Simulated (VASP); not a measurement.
# Pb (P6_3/mmc) in VASP: notebook, part 2 of 2

VASP 6.6.1.

## 5. Equation of state, PBEsol, 29.90 Å³/atom (volume scaled by 1.02)

INCAR

```
ALGO = Normal
EDIFF = 1E-7
ENCUT = 520
GGA = PS
ISIF = 2
ISMEAR = -1
LASPH = True
LCHARG = False
LREAL = False
LWAVE = False
NBANDS = 21
NELM = 80
PREC = Accurate
SIGMA = 0.05
```

KPOINTS

```
k-points
0
Gamma
  9 9 5
```

POSCAR

```
Pb
1.0
    3.5030470293      0.0000000000      0.0000000000
   -1.7515235146      3.0337277180      0.0000000000
    0.0000000000      0.0000000000      5.6270209464
Pb
2
Direct
    0.6666666667      0.3333333333      0.7500000000
    0.3333333333      0.6666666667      0.2500000000
```

On the command line:

```bash
$ cat potpaw_PBE.64/Pb_d/POTCAR > POTCAR
$ mpirun -np 1 vasp_std > vasp.out
```

Run time: 32 s. Hardware: 1 thread of Intel Xeon Platinum 8259CL at 2.50GHz (Skylake/Cascade Lake), shared host; peak memory 0.19 GiB.

It converged, with:

```yaml
Free_energy: -7.9503 eV
Pressure: 0.0 GPa
Band_gap_on_the_k_mesh: none (metal or under the smearing width)
```

Caveat: the PAW data sets were made with another functional, which shifts forces and pressure a little.

## 6. Equation of state, PBEsol, 30.49 Å³/atom (volume scaled by 1.04)

INCAR is that of step 5.

KPOINTS is that of step 5.

POSCAR

```
Pb
1.0
    3.5257947253      0.0000000000      0.0000000000
   -1.7628973626      3.0534278007      0.0000000000
    0.0000000000      0.0000000000      5.6635610674
Pb
2
Direct
    0.6666666667      0.3333333333      0.7500000000
    0.3333333333      0.6666666667      0.2500000000
```

Potentials or basis: VASP PAW PBE potentials, release 64 (Pb_d).

On the command line:

```bash
$ cat potpaw_PBE.64/Pb_d/POTCAR > POTCAR
$ mpirun -np 1 vasp_std > vasp.out
```

Run time: 32 s. Hardware: 1 thread of Intel Xeon Platinum 8259CL at 2.50GHz (Skylake/Cascade Lake), shared host; peak memory 0.18 GiB.

Results (log left out):

```
Free energy            : -7.9481 eV
Pressure               : -0.8 GPa
Band gap on the k mesh : none (metal or under the smearing width)
```

Caveat: the PAW data sets were made with another functional, which shifts forces and pressure a little.

## 7. Equation of state, PBEsol, 31.07 Å³/atom (volume scaled by 1.06)

INCAR is that of step 6.

KPOINTS is that of step 6.

POSCAR

```
Pb
1.0
    3.5482526220      0.0000000000      0.0000000000
   -1.7741263110      3.0728769098      0.0000000000
    0.0000000000      0.0000000000      5.6996356773
Pb
2
Direct
    0.6666666667      0.3333333333      0.7500000000
    0.3333333333      0.6666666667      0.2500000000
```

On the command line:

```bash
$ cat potpaw_PBE.64/Pb_d/POTCAR > POTCAR
$ mpirun -np 1 vasp_std > vasp.out
```

It took 33 s on 1 thread of Intel Xeon Platinum 8259CL at 2.50GHz (Skylake/Cascade Lake), shared host; peak memory 0.19 GiB.

The run converged. Its results:

| Item | Value |
| --- | --- |
| Free energy | -7.9403 eV |
| Pressure | -1.5 GPa |
| Band gap on the k mesh | none (metal or under the smearing width) |

Caveat: the PAW data sets were made with another functional, which shifts forces and pressure a little.

## 8. Equation of state, PBEsol

Potentials or basis: VASP PAW PBE potentials, release 64 (Pb_d).

This step only gathers the single runs of the series.

What came out:

```yaml
Equilibrium_volume: 29.99 Å³/atom
Bulk_modulus_at_fixed_shape_and_positions: 45 GPa
Pressure_derivative_of_the_bulk_modulus: 5.6
```

Energy against volume, from the lowest point:
| volume (Å³/atom) | energy (meV/atom) |
| --- | --- |
| 27.555 | 32.96 |
| 28.141 | 18.12 |
| 28.727 | 8.04 |
| 29.314 | 2.18 |
| 29.900 | 0.00 |
| 30.486 | 1.09 |
| 31.073 | 5.03 |

Caveat: the cell was scaled at fixed shape and fractional positions, which overstates the stiffness of a crystal with free parameters, most of all of layers and chains; the PAW data sets were made with another functional, which shifts forces and pressure a little. The run has no spin-orbit coupling, so splittings on Pb are missing.

## 9. Equation of state, PBE, 27.55 Å³/atom (volume scaled by 0.94)

INCAR

```
ALGO     = Normal         # electronic algorithm
EDIFF    = 1E-7           # SCF threshold, eV
ENCUT    = 520            # plane-wave cutoff, eV
GGA      = PE             # functional
ISIF     = 2              # what is computed and relaxed
ISMEAR   = -1             # smearing method
LASPH    = T              # aspherical terms in the spheres
LCHARG   = F              # write CHGCAR
LREAL    = F              # projectors in reciprocal space
LWAVE    = F              # write WAVECAR
NBANDS   = 21             # bands
NELM     = 80             # most SCF steps
PREC     = Accurate       # precision mode
SIGMA    = 0.05           # smearing width, eV
```

KPOINTS is that of step 7.

POSCAR

```
Pb
1.0
    3.4089596583      0.0000000000      0.0000000000
   -1.7044798292      2.9522456646      0.0000000000
    0.0000000000      0.0000000000      5.4758863477
Pb
2
Direct
    0.6666666667      0.3333333333      0.7500000000
    0.3333333333      0.6666666667      0.2500000000
```

Potentials or basis: VASP PAW PBE potentials, release 64 (Pb_d).

On the command line:

```bash
$ cat potpaw_PBE.64/Pb_d/POTCAR > POTCAR
$ mpirun -np 1 vasp_std > vasp.out
```

Run time: 29 s. Hardware: 1 thread of Intel Xeon Platinum 8488C (Sapphire Rapids), shared host; peak memory 0.18 GiB.

The run converged. Its results:

| Property | Result |
| --- | --- |
| Free energy | -6.8810 eV |
| Pressure | 8.1 GPa |
| Band gap on the k mesh | none (metal or under the smearing width) |

## 10. Equation of state, PBE, 28.14 Å³/atom (volume scaled by 0.96)

INCAR

```
PREC = Accurate
ENCUT = 520
EDIFF = 1E-7
ISMEAR = -1
SIGMA = 0.05
LREAL = F
LASPH = T
NELM = 100
ALGO = Normal
ISIF = 2
LWAVE = F
LCHARG = F
GGA = PE
NBANDS = 21
```

KPOINTS

```
Automatic mesh
0
Gamma
  9 9 5
```

POSCAR

```
Pb
1.0
    3.4329672075      0.0000000000      0.0000000000
   -1.7164836037      2.9730368121      0.0000000000
    0.0000000000      0.0000000000      5.5144501982
Pb
2
Direct
    0.6666666667      0.3333333333      0.7500000000
    0.3333333333      0.6666666667      0.2500000000
```

On the command line:

```bash
$ cat potpaw_PBE.64/Pb_d/POTCAR > POTCAR
$ mpirun -np 1 vasp_std > vasp.out
```

Run time: 29 s. Hardware: 1 thread of Intel Xeon Platinum 8488C (Sapphire Rapids), shared host; peak memory 0.19 GiB.

The run converged. Its results:

```yaml
Free_energy: -6.9355 eV
Pressure: 6.6 GPa
Band_gap_on_the_k_mesh: none (metal or under the smearing width)
```

## 11. Equation of state, PBE, 28.73 Å³/atom (volume scaled by 0.98)

INCAR

```
SYSTEM = Pb
PREC = Accurate
ENCUT = 520
EDIFF = 1E-7
ISMEAR = -1
SIGMA = 0.05
LREAL = .FALSE.
LASPH = .TRUE.
NELM = 80
ALGO = Normal
ISIF = 2
LWAVE = .FALSE.
LCHARG = .FALSE.
GGA = PE
NBANDS = 21
```

KPOINTS

```
Automatic mesh
0
G
  9 9 5
  0 0 0
```

POSCAR

```
Pb
1.0
    3.4566435916      0.0000000000      0.0000000000
   -1.7283217958      2.9935411621      0.0000000000
    0.0000000000      0.0000000000      5.5524820910
Pb
2
Direct
    0.6666666667      0.3333333333      0.7500000000
    0.3333333333      0.6666666667      0.2500000000
```

On the command line:

```bash
$ cat potpaw_PBE.64/Pb_d/POTCAR > POTCAR
$ mpirun -np 1 vasp_std > vasp.out
```

It took 36 s on 1 thread of Intel Xeon Platinum 8488C (Sapphire Rapids), shared host; peak memory 0.18 GiB.

It converged, with:

| Item | Value |
| --- | --- |
| Free energy | -6.9796 eV |
| Pressure | 5.3 GPa |
| Band gap on the k mesh | none (metal or under the smearing width) |

## 12. Equation of state, PBE, 29.90 Å³/atom (volume scaled by 1.02)

INCAR

```
PREC = Accurate
ENCUT = 520
EDIFF = 1E-7
ISMEAR = -1
SIGMA = 0.05
LREAL = False
LASPH = True
NELM = 100
ALGO = Normal
ISIF = 2
LWAVE = False
LCHARG = False
GGA = PE
NBANDS = 21
```

KPOINTS

```
regular mesh
0
Gamma
  9 9 5
```

POSCAR

```
Pb
1.0
    3.5030470293      0.0000000000      0.0000000000
   -1.7515235146      3.0337277180      0.0000000000
    0.0000000000      0.0000000000      5.6270209464
Pb
2
Direct
    0.6666666667      0.3333333333      0.7500000000
    0.3333333333      0.6666666667      0.2500000000
```

Potentials or basis: VASP PAW PBE potentials, release 64 (Pb_d).

On the command line:

```bash
$ cat potpaw_PBE.64/Pb_d/POTCAR > POTCAR
$ mpirun -np 1 vasp_std > vasp.out
```

Wall time 38 s (1 thread of Intel Xeon Platinum 8488C (Sapphire Rapids), shared host); peak memory 0.18 GiB.

The run converged. Its results:

```
Free energy            : -7.0408 eV
Pressure               : 3.0 GPa
Band gap on the k mesh : none (metal or under the smearing width)
```

## 13. Equation of state, PBE, 30.49 Å³/atom (volume scaled by 1.04)

INCAR

```
SYSTEM = Pb
PREC = Accurate ; ENCUT = 520
EDIFF = 1E-7 ; ISMEAR = -1
SIGMA = 0.05 ; LREAL = .False.
LASPH = .True. ; NELM = 60
ALGO = Normal ; ISIF = 2
LWAVE = .False. ; LCHARG = .False.
GGA = PE ; NBANDS = 21
```

KPOINTS

```
regular mesh
0
Gamma
  9 9 5
  0 0 0
```

POSCAR

```
Pb
1.0
    3.5257947253      0.0000000000      0.0000000000
   -1.7628973626      3.0534278007      0.0000000000
    0.0000000000      0.0000000000      5.6635610674
Pb
2
Direct
    0.6666666667      0.3333333333      0.7500000000
    0.3333333333      0.6666666667      0.2500000000
```

On the command line:

```bash
$ cat potpaw_PBE.64/Pb_d/POTCAR > POTCAR
$ mpirun -np 1 vasp_std > vasp.out
```

Run time: 34 s. Hardware: 1 thread of Intel Xeon Platinum 8488C (Sapphire Rapids), shared host; peak memory 0.19 GiB.

The run converged. Its results:

```
Free energy            : -7.0598 eV
Pressure               : 2.1 GPa
Band gap on the k mesh : none (metal or under the smearing width)
```

## 14. Equation of state, PBE, 31.07 Å³/atom (volume scaled by 1.06)

INCAR

```
ALGO = Normal
EDIFF = 1E-7
ENCUT = 520
GGA = PE
ISIF = 2
ISMEAR = -1
LASPH = True
LCHARG = False
LREAL = False
LWAVE = False
NBANDS = 21
NELM = 80
PREC = Accurate
SIGMA = 0.05
```

KPOINTS

```
k-points
0
Gamma
  9 9 5
```

POSCAR

```
Pb
1.0
    3.5482526220      0.0000000000      0.0000000000
   -1.7741263110      3.0728769098      0.0000000000
    0.0000000000      0.0000000000      5.6996356773
Pb
2
Direct
    0.6666666667      0.3333333333      0.7500000000
    0.3333333333      0.6666666667      0.2500000000
```

On the command line:

```bash
$ cat potpaw_PBE.64/Pb_d/POTCAR > POTCAR
$ mpirun -np 1 vasp_std > vasp.out
```

Run time: 36 s. Hardware: 1 thread of Intel Xeon Platinum 8488C (Sapphire Rapids), shared host; peak memory 0.18 GiB.

The run converged. Its results:

```
Free energy            : -7.0724 eV
Pressure               : 1.2 GPa
Band gap on the k mesh : none (metal or under the smearing width)
```

## 15. Equation of state, PBE

Potentials or basis: VASP PAW PBE potentials, release 64 (Pb_d).

No new run: the results of the series are fitted here.

What came out:

```yaml
Equilibrium_volume: "32.16 Å³/atom (rough: see the caveat)"
Bulk_modulus_at_fixed_shape_and_positions: 35 GPa (rough)
```

Energy against volume, from the lowest point:
```tsv
volume (Å³/atom)	energy (meV/atom)
27.555	95.73
28.141	68.44
28.727	46.41
29.314	29.06
29.900	15.83
30.486	6.30
31.073	0.00
```

Caveat: the minimum lies near or beyond the end of the volumes run; the cell was scaled at fixed shape and fractional positions, which overstates the stiffness of a crystal with free parameters, most of all of layers and chains. Spin-orbit coupling is left out, which matters for the levels of Pb.
